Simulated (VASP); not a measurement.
BaFeO3 under changes of volume

One of the cells (13.253 Å³/atom); the others are scaled copies at fixed shape and fractional positions:

```
CELL_PARAMETERS angstrom
4.04662 0.00000 0.00000
0.00000 4.04662 0.00000
0.00000 0.00000 4.04662
ATOMIC_POSITIONS crystal
Ba 0.00000 0.00000 0.00000
Fe 0.50000 0.50000 0.50000
O 0.50000 0.00000 0.50000
O 0.00000 0.50000 0.50000
O 0.50000 0.50000 0.00000
```

| Property | Result |
| --- | --- |
| Program | VASP 6.6.1 |
| Functional | PBEsol |
| Potentials or basis | VASP PAW PBE potentials, release 64 (Ba_sv, Fe, O) |
| Cutoff | 520 eV |
| k mesh | 7 × 7 × 7 |
| Occupations | fermi-dirac, width 0.05 eV |
| Spin | collinear spin, ferromagnetic start |
| Starting moments | [0.0, 3.0, 0.0, 0.0, 0.0] μB |

```tsv
volume (Å³/atom)	energy over the lowest point (meV/atom)	pressure (GPa)	moment (μB per cell)
12.213	0.00	-2.6	3.81
12.473	6.35	-5.6	3.83
12.733	17.27	-8.3	3.84
13.253	50.83	-12.7	3.87
13.513	?	?	?
13.773	97.24	-16.0	3.90
```

What does the run at 13.513 Å³/atom give?

Energy over the lowest point 72.64 meV/atom; pressure -14.4 GPa; moment 3.89 μB per cell.

Worked out: A Birch-Murnaghan fit of order 3 (a polynomial in V^(-2/3)) to the other rows has its minimum at 12.03 Å³/atom, just outside them, with B0 = V·E''(V) = 160 GPa and B' = 4.5. It gives 72.61 meV/atom at 13.513 Å³/atom, against the run's 72.64, and -dE/dV = -14.3 GPa, against -14.4. A straight line through the other rows of the moment, of slope 0.0564 μB per Å³/atom, gives 3.89 μB, against the run's 3.89.

Energies are extrapolated to zero smearing.

Caveats: the PAW data sets were made with another functional, which shifts forces and pressure a little; a cell with one magnetic atom can't hold antiferromagnetic order, which such compounds often take.

Run times: 6 timed runs behind this (PBEsol equation of state; inputs of 5 atoms) needed 21 to 26 s of wall time each (median 24 s), on 2 MPI ranks of Intel Xeon 6975P-C (Granite Rapids). Launch command: `mpirun -np 2 vasp_std > vasp.out`. The hosts were shared, so the times are rough.
